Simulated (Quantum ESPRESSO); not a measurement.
# TiS (P-6m2) in Quantum ESPRESSO: a series of runs

One crystal, TiS, is run at these levels: PBEsol; tasks: single point.

Everything below comes from runs of Quantum ESPRESSO 7.5. Logs are shortened: lines on timing, memory, paths and dates and some standing lists are left out, and cuts for length are marked.

**1. The crystal as given**

The structure is hexagonal, space group P-6m2 (No. 187). The conventional cell has a = 3.267 Å, b = 3.267 Å, c = 3.217 Å, α = 90.00°, β = 90.00°, γ = 120.00°. Ti (site symmetry -6m2) has 6 S at 2.48 Å as nearest neighbours. Around S (site symmetry -6m2) lie 6 Ti at 2.48 Å.

The cell comes from a database or a generator and needn't be the stable form of this composition.

**2. Single point, PBEsol**

The input, scf.in:

```
&CONTROL
  calculation = 'scf'
  prefix = 'pwscf'
  outdir = './tmp'
  pseudo_dir = './pseudo'
/
&SYSTEM
  ibrav = 0
  nat = 2
  ntyp = 2
  ecutwfc = 84
  nbnd = 15
  occupations = 'smearing'
  smearing = 'fd'
  degauss = 0.00367493
  force_symmorphic = .true.
/
&ELECTRONS
  conv_thr = 4d-10
  electron_maxstep = 120
  mixing_beta = 0.5
/
ATOMIC_SPECIES
Ti    47.8670 Ti.upf
S     32.0600 S.upf
CELL_PARAMETERS bohr
   6.1740579794    0.0000000000    0.0000000000
  -3.0870289898    5.3468910546    0.0000000000
   0.0000000000    0.0000000000    6.0793663138
ATOMIC_POSITIONS bohr
Ti     3.0870289900    1.7822970180    0.0000000000
S      0.0000000000    0.0000000000    3.0396831569
K_POINTS automatic
15 15 16 0 0 0
```

The input, nscf.in:

```
&CONTROL
  calculation = 'nscf'
  prefix = 'pwscf'
  outdir = './tmp'
  pseudo_dir = './pseudo'
/
&SYSTEM
  ibrav = 0
  nat = 2
  ntyp = 2
  ecutwfc = 84
  nbnd = 34
  occupations = 'smearing'
  smearing = 'fd'
  degauss = 0.00367493
  force_symmorphic = .true.
/
&ELECTRONS
  conv_thr = 1d-08
  diago_full_acc = .true.
  diago_thr_init = 1d-06
/
ATOMIC_SPECIES
Ti    47.8670 Ti.upf
S     32.0600 S.upf
CELL_PARAMETERS bohr
   6.1740579794    0.0000000000    0.0000000000
  -3.0870289898    5.3468910546    0.0000000000
   0.0000000000    0.0000000000    6.0793663138
ATOMIC_POSITIONS bohr
Ti     3.0870289900    1.7822970180    0.0000000000
S      0.0000000000    0.0000000000    3.0396831569
K_POINTS automatic
15 15 16 0 0 0
```

Potentials or basis: PseudoDojo 0.4.1 SR PBEsol standard.

Run with:

```sh
OMP_NUM_THREADS=1 pw.x -in scf.in > scf.out
OMP_NUM_THREADS=1 pw.x -in nscf.in > nscf.out
```

scf.out:

```text
This program is part of the open-source Quantum ESPRESSO suite
     for quantum simulation of materials; please cite
[... 9 lines left out ...]
     --------------------
     sticks:   dense  smooth     PW     G-vecs:    dense   smooth      PW
     Sum         877     877    253                20819    20819    3379

     Using Slab Decomposition

     bravais-lattice index     =            0
     lattice parameter (alat)  =       6.1741  a.u.
     unit-cell volume          =     200.6921 (a.u.)^3
     number of atoms/cell      =            2
     number of atomic types    =            2
     number of electrons       =        18.00
     number of Kohn-Sham states=           15
     kinetic-energy cutoff     =      84.0000  Ry
     charge density cutoff     =     336.0000  Ry
     scf convergence threshold =      4.0E-10
     mixing beta               =       0.5000
     number of iterations used =            8  plain     mixing
     Exchange-correlation= PBESOL
                           (   1   4  10   8   0   0   0)

     celldm(1)=   6.174058  celldm(2)=   0.000000  celldm(3)=   0.000000
     celldm(4)=   0.000000  celldm(5)=   0.000000  celldm(6)=   0.000000

     crystal axes: (cart. coord. in units of alat)
               a(1) = (   1.000000   0.000000   0.000000 )
               a(2) = (  -0.500000   0.866025   0.000000 )
               a(3) = (   0.000000   0.000000   0.984663 )

     reciprocal axes: (cart. coord. in units 2 pi/alat)
               b(1) = (  1.000000  0.577350 -0.000000 )
               b(2) = (  0.000000  1.154701  0.000000 )
               b(3) = (  0.000000 -0.000000  1.015576 )

     PseudoPot. # 1 for Ti read from file:
     Ti.upf
     Pseudo is Norm-conserving + core correction, Zval = 12.0
     Generated using ONCVPSP code by D. R. Hamann
     Using radial grid of 1586 points,  6 beta functions with:
                l(1) =   0
                l(2) =   0
                l(3) =   1
                l(4) =   1
                l(5) =   2
                l(6) =   2

     PseudoPot. # 2 for S  read from file:
     S.upf
     Pseudo is Norm-conserving + core correction, Zval =  6.0
     Generated using ONCVPSP code by D. R. Hamann
     Using radial grid of 1146 points,  6 beta functions with:
                l(1) =   0
                l(2) =   0
                l(3) =   1
                l(4) =   1
                l(5) =   2
                l(6) =   2

     atomic species   valence    mass     pseudopotential
     Ti               12.00    47.86700     Ti( 1.00)
     S                 6.00    32.06000     S ( 1.00)

     12 Sym. Ops. (no inversion) found

   Cartesian axes

     site n.     atom                  positions (alat units)
         1        Ti     tau(   1) = (   0.5000000   0.2886751   0.0000000  )
         2        S      tau(   2) = (   0.0000000   0.0000000   0.4923315  )

     number of k points=   243  Fermi-Dirac smearing, width (Ry)=  0.0037

     Number of k-points >= 100: set verbosity='high' to print them.

     Dense  grid:    20819 G-vectors     FFT dimensions: (  40,  40,  36)

     Initial potential from superposition of free atoms

     starting charge      17.9985, renormalised to      18.0000
     Starting wfcs are   14 randomized atomic wfcs +    1 random wfcs

     Self-consistent Calculation

     iteration #  1     ecut=    84.00 Ry     beta= 0.50
     Davidson diagonalization with overlap
     ethr =  1.00E-02,  avg # of iterations =  4.7

     Threshold (ethr) on eigenvalues was too large:
     Diagonalizing with lowered threshold

     Davidson diagonalization with overlap
     ethr =  2.17E-04,  avg # of iterations =  3.0

     total energy              =    -140.86235641 Ry
     estimated scf accuracy    <       0.04173269 Ry

     iteration #  2     ecut=    84.00 Ry     beta= 0.50
     Davidson diagonalization with overlap
     ethr =  2.32E-04,  avg # of iterations =  2.3

     total energy              =    -140.87058717 Ry
     estimated scf accuracy    <       0.02631061 Ry

     iteration #  3     ecut=    84.00 Ry     beta= 0.50
     Davidson diagonalization with overlap
     ethr =  1.46E-04,  avg # of iterations =  1.5

     total energy              =    -140.87567400 Ry
     estimated scf accuracy    <       0.00112937 Ry

     iteration #  4     ecut=    84.00 Ry     beta= 0.50
     Davidson diagonalization with overlap
     ethr =  6.27E-06,  avg # of iterations =  3.7

     total energy              =    -140.87577295 Ry
     estimated scf accuracy    <       0.00003434 Ry

     iteration #  5     ecut=    84.00 Ry     beta= 0.50
     Davidson diagonalization with overlap
     ethr =  1.91E-07,  avg # of iterations =  2.6

     total energy              =    -140.87577762 Ry
     estimated scf accuracy    <       0.00000134 Ry

     iteration #  6     ecut=    84.00 Ry     beta= 0.50
     Davidson diagonalization with overlap
     ethr =  7.47E-09,  avg # of iterations =  3.0

     total energy              =    -140.87577791 Ry
     estimated scf accuracy    <       0.00000006 Ry

     iteration #  7     ecut=    84.00 Ry     beta= 0.50
     Davidson diagonalization with overlap
     ethr =  3.56E-10,  avg # of iterations =  2.7

     total energy              =    -140.87577793 Ry
     estimated scf accuracy    <          2.2E-09 Ry

     iteration #  8     ecut=    84.00 Ry     beta= 0.50
     Davidson diagonalization with overlap
     ethr =  1.22E-11,  avg # of iterations =  3.2

     End of self-consistent calculation

     Number of k-points >= 100: set verbosity='high' to print the bands.

     the Fermi energy is    13.4885 ev

!    total energy              =    -140.87577793 Ry
     estimated scf accuracy    <          1.6E-10 Ry
     smearing contrib. (-TS)   =      -0.00021521 Ry
     internal energy E=F+TS    =    -140.87556272 Ry

     The total energy is F=E-TS. E is the sum of the following terms:
     one-electron contribution =     -39.48516726 Ry
     hartree contribution      =      27.78001900 Ry
     xc contribution           =     -23.77165188 Ry
     ewald contribution        =    -105.39876258 Ry

     convergence has been achieved in   8 iterations

=------------------------------------------------------------------------------=
   JOB DONE.
=------------------------------------------------------------------------------=
```

Run time: 3.3 min. Hardware: 1 thread of Arm Neoverse V2, shared host; peak memory 0.19 GiB.

What came out:

| Property | Result |
| --- | --- |
| Band gap on the k mesh, mean-field level | none (metal or under the smearing width) |

**3. Single point, PBEsol**

The input, scf.in:

```
&CONTROL
  calculation = 'scf'
  prefix = 'pwscf'
  outdir = './tmp'
  pseudo_dir = './pseudo'
/
&SYSTEM
  ibrav = 0
  nat = 2
  ntyp = 2
  ecutwfc = 84
  nbnd = 15
  occupations = 'smearing'
  smearing = 'fd'
  degauss = 0.00367493
  force_symmorphic = .true.
/
&ELECTRONS
  conv_thr = 4d-10
  electron_maxstep = 120
  mixing_beta = 0.5
/
ATOMIC_SPECIES
Ti    47.8670 Ti.upf
S     32.0600 S.upf
CELL_PARAMETERS angstrom
   3.2671707815    0.0000000000    0.0000000000
  -1.6335853908    2.8294528953    0.0000000000
   0.0000000000    0.0000000000    3.2170621100
ATOMIC_POSITIONS crystal
Ti     0.6666666667    0.3333333333    0.0000000000
S      0.0000000000    0.0000000000    0.5000000000
K_POINTS automatic
12 12 10 0 0 0
```

The input, nscf.in:

```
&CONTROL
  calculation = 'nscf'
  prefix = 'pwscf'
  outdir = './tmp'
  pseudo_dir = './pseudo'
/
&SYSTEM
  ibrav = 0
  nat = 2
  ntyp = 2
  ecutwfc = 84
  nbnd = 39
  occupations = 'smearing'
  smearing = 'fd'
  degauss = 0.00367493
  force_symmorphic = .true.
/
&ELECTRONS
  conv_thr = 1d-08
  diago_full_acc = .true.
  diago_thr_init = 1d-06
/
ATOMIC_SPECIES
Ti    47.8670 Ti.upf
S     32.0600 S.upf
CELL_PARAMETERS angstrom
   3.2671707815    0.0000000000    0.0000000000
  -1.6335853908    2.8294528953    0.0000000000
   0.0000000000    0.0000000000    3.2170621100
ATOMIC_POSITIONS crystal
Ti     0.6666666667    0.3333333333    0.0000000000
S      0.0000000000    0.0000000000    0.5000000000
K_POINTS automatic
9 9 10 0 0 0
```

Potentials or basis: PseudoDojo 0.4.1 SR PBEsol standard.

Run with:

```sh
OMP_NUM_THREADS=1 pw.x -in scf.in > scf.out
OMP_NUM_THREADS=1 pw.x -in nscf.in > nscf.out
```

scf.out:

```text
This program is part of the open-source Quantum ESPRESSO suite
     for quantum simulation of materials; please cite
[... 9 lines left out ...]
     --------------------
     sticks:   dense  smooth     PW     G-vecs:    dense   smooth      PW
     Sum         877     877    253                20819    20819    3379

     Using Slab Decomposition

     bravais-lattice index     =            0
     lattice parameter (alat)  =       6.1741  a.u.
     unit-cell volume          =     200.6921 (a.u.)^3
     number of atoms/cell      =            2
     number of atomic types    =            2
     number of electrons       =        18.00
     number of Kohn-Sham states=           15
     kinetic-energy cutoff     =      84.0000  Ry
     charge density cutoff     =     336.0000  Ry
     scf convergence threshold =      4.0E-10
     mixing beta               =       0.5000
     number of iterations used =            8  plain     mixing
     Exchange-correlation= PBESOL
                           (   1   4  10   8   0   0   0)
[... 51 lines left out ...]

     Number of k-points >= 100: set verbosity='high' to print them.

     Dense  grid:    20819 G-vectors     FFT dimensions: (  40,  40,  36)

     Initial potential from superposition of free atoms

     starting charge      17.9985, renormalised to      18.0000
     Starting wfcs are   14 randomized atomic wfcs +    1 random wfcs

     Self-consistent Calculation

     iteration #  1     ecut=    84.00 Ry     beta= 0.50
     Davidson diagonalization with overlap
     ethr =  1.00E-02,  avg # of iterations =  4.6

     Threshold (ethr) on eigenvalues was too large:
     Diagonalizing with lowered threshold

     Davidson diagonalization with overlap
     ethr =  2.16E-04,  avg # of iterations =  3.0

     total energy              =    -140.86239787 Ry
     estimated scf accuracy    <       0.04164461 Ry
[... 43 lines left out ...]
     iteration #  8     ecut=    84.00 Ry     beta= 0.50
     Davidson diagonalization with overlap
     ethr =  1.13E-11,  avg # of iterations =  3.3

     End of self-consistent calculation

     Number of k-points >= 100: set verbosity='high' to print the bands.

     the Fermi energy is    13.5048 ev

!    total energy              =    -140.87576558 Ry
     estimated scf accuracy    <          1.8E-10 Ry
     smearing contrib. (-TS)   =      -0.00021953 Ry
     internal energy E=F+TS    =    -140.87554605 Ry

     The total energy is F=E-TS. E is the sum of the following terms:
     one-electron contribution =     -39.48544195 Ry
     hartree contribution      =      27.78032194 Ry
     xc contribution           =     -23.77166346 Ry
     ewald contribution        =    -105.39876258 Ry

     convergence has been achieved in   8 iterations

=------------------------------------------------------------------------------=
   JOB DONE.
=------------------------------------------------------------------------------=
```

nscf.out:

```text
This program is part of the open-source Quantum ESPRESSO suite
     for quantum simulation of materials; please cite
         "P. Giannozzi et al., J. Phys.:Condens. Matter 21 395502 (2009);
         "P. Giannozzi et al., J. Phys.:Condens. Matter 29 465901 (2017);
         "P. Giannozzi et al., J. Chem. Phys. 152 154105 (2020);
[... 737 lines left out ...]
    48.8320  48.8561  49.6978  51.7700  52.0254  52.2210  53.8963

     the Fermi energy is    13.4816 ev
     (compare with:    13.5048 eV, computed in scf)

=------------------------------------------------------------------------------=
   JOB DONE.
=------------------------------------------------------------------------------=
```

It took 80 s on 1 thread of Arm Neoverse V2, shared host; peak memory 0.11 GiB.

Results:

* Band gap on the k mesh, mean-field level: none (metal or under the smearing width)

Levels at points of the mesh, in eV from the Fermi level:
```csv
k point,band 6,band 7,band 8,band 9,band 10,band 11,band 12,band 13
"(0.00, 0.00, 0.00)",-3.12,-3.12,-2.70,-2.13,1.32,1.32,2.65,2.65
"(0.00, 0.00, -0.50)",-7.91,-2.58,-2.58,-0.04,-0.04,1.74,1.87,1.87
```
